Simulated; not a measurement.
AgI (Iodargyrite):

```xyz
4
Lattice="4.5900 0.0000 0.0000 -2.2950 3.9751 0.0000 0.0000 0.0000 7.5200" Properties=species:S:1:pos:R:3 pbc="T T T"
I     0.0000    2.6500    3.7600
I     2.2950    1.3250    0.0000
Ag    0.0000    2.6500    0.9776
Ag    2.2950    1.3250    4.7376
```

Base run:

```yaml
Program: an electronic-structure code
Functional: PBEsol
Potentials_or_basis: all-electron LAPW, scalar-relativistic
Cutoff: 236 eV (chosen from the basis error)
Basis_error_allowed: 0.002 eV/atom
k_mesh: 7 × 7 × 4
Occupations: fermi-dirac, width 0.05 eV
Spin: no spin polarisation
```

Its results: band gap on the k mesh 1.24 eV, direct; pressure -0.7 GPa; largest force 0.079 eV/Å.

The run is repeated on the same cell with these changes: functional from PBEsol to LDA. What comes out?

Band gap on the k mesh 1.09 eV, direct; pressure -2.4 GPa; largest force 0.077 eV/Å.

LDA binds more tightly than PBEsol, so the same cell stands under less pressure.

Caveats: spin-orbit coupling is left out, which moves the levels of the heavy elements.

Wall time of the runs with 4 atoms in the input: LDA band structure, 71 s; PBEsol band structure, 76 s. They ran on 2 threads of AMD EPYC 7R43 (Zen 3). This isn't a like-for-like benchmark. The hosts were shared, and the program was a development build.
